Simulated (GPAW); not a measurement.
The system is SnSeS.

```
CELL_PARAMETERS angstrom
3.76020 0.00000 0.00000
-1.88010 3.25643 0.00000
0.00000 0.00000 6.36403
ATOMIC_POSITIONS crystal
Sn 0.33333 0.66667 0.00765
Se 0.00000 0.00000 0.75771
S 0.66667 0.33333 0.23464
```

The cell comes from a database or a generator and needn't be the stable form of this composition.

| Quantity | Value |
| --- | --- |
| Program | GPAW 26.7.0 |
| Task | relaxation of cell and atoms |
| Functional | PBEsol |
| Dispersion | D4 |
| Potentials or basis | PAW data sets generated in the run's folder for this functional |
| Cutoff | 600 eV |
| Basis | pw |
| k mesh | 7 × 7 × 4 |
| Occupations | fermi-dirac, width 0.05 eV |
| Spin | no spin polarisation |

At the start: pressure -2.1 GPa; volume 25.98 Å³/atom.

Q: Where does the relaxation end?

A: Over 13 steps the energy falls by 23.4 meV/atom and the volume is 22.96 Å³/atom (-11.6 %); space group P3m1 (No. 156, to 0.05 Å).

The path:
| step | energy change (eV) | largest force (eV/Å) | pressure (GPa) | volume (Å³) |
| --- | --- | --- | --- | --- |
| 1 | 0.0000 | 0.0339 | -2.12 | 77.93 |
| 2 | -0.0048 | 0.0683 | -1.82 | 77.54 |
| 3 | -0.0208 | 0.3068 | 0.20 | 75.00 |
| 4 | -0.0230 | 0.2802 | 0.23 | 74.77 |
| 5 | -0.0331 | 0.0476 | -0.07 | 73.34 |
| 6 | -0.0342 | 0.0364 | -0.16 | 73.26 |
| 7 | -0.0500 | 0.2688 | -0.87 | 71.54 |
| 8 | -0.0593 | 0.3605 | -0.83 | 69.89 |
| 9 | -0.0653 | 0.2921 | -0.52 | 69.13 |
| 10 | -0.0690 | 0.1890 | -0.14 | 68.98 |
| 11 | -0.0699 | 0.0848 | 0.09 | 68.86 |
| 12 | -0.0701 | 0.0310 | 0.08 | 68.87 |
| 13 | -0.0701 | 0.0047 | 0.03 | 68.87 |

Final structure:
```yaml
crystal:
  lattice:
    - [3.71367, 0.00000, 0.00000]
    - [-1.85684, 3.21613, 0.00000]
    - [0.00000, 0.00000, 5.76626]
  atoms:
    - { symbol: Sn, position: [0.33333, 0.66667, 0.00814] }
    - { symbol: Se, position: [0.00000, 0.00000, 0.73094] }
    - { symbol: S, position: [0.66667, 0.33333, 0.26093] }
```

Caveat: the real-space grid changes only in steps as the cell moves.

The PBEsol+D4 cell relaxation behind this (3 atoms in its input) needed 4.8 min of wall time on one thread of AMD EPYC 9R45 (Zen 5). The host was shared with other jobs.
